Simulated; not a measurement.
## Na₂HgO₂ at several levels of theory

One geometry, relaxed with PBE, and single points on it; plane waves with PAW potentials, scalar-relativistic unless the row names spin-orbit coupling. No spin polarisation. Meshes are on the primitive cell of 5 atoms. Gaps are the least over mesh and band path; pressure is positive in compression. Smearing is Gaussian, 0.02 eV.

```
CELL_PARAMETERS angstrom
-1.73458 1.73458 6.71814
1.73458 -1.73458 6.71814
1.73458 1.73458 -6.71814
ATOMIC_POSITIONS crystal
Na 0.32372 0.32372 0.00000
Na 0.67628 0.67628 0.00000
Hg 0.00000 0.00000 0.00000
O 0.14831 0.14831 0.00000
O 0.85169 0.85169 0.00000
```

| level | cutoff (eV) | k mesh | gap (eV) | pressure (GPa) | rough cost with bands (core-min) |
| --- | --- | --- | --- | --- | --- |
| PBE | 420 | 12×12×12 | 1.79 | 0.0 | 0.9 |

**Question.** What do r2SCAN, PBE with spin-orbit coupling, PBEsol give on the same cell?

**Answer.**
```json
{"level": "r2SCAN", "cutoff (eV)": "500", "k mesh": "12×12×12", "gap (eV)": "2.19", "pressure (GPa)": "-2.8", "rough cost with bands (core-min)": "1.6"}
{"level": "PBE with spin-orbit coupling", "cutoff (eV)": "420", "k mesh": "12×12×12", "gap (eV)": "1.77", "pressure (GPa)": "-0.3", "rough cost with bands (core-min)": "1.5"}
{"level": "PBEsol", "cutoff (eV)": "420", "k mesh": "12×12×12", "gap (eV)": "1.72", "pressure (GPa)": "-2.8", "rough cost with bands (core-min)": "0.9"}
```

Spin-orbit coupling is left out except in a row that names it, which matters for the bands of heavy elements.

Hardware for the timed runs behind this: one thread of AMD EPYC 9R45 (Zen 5). The hosts were shared with other jobs. The program was a development build.
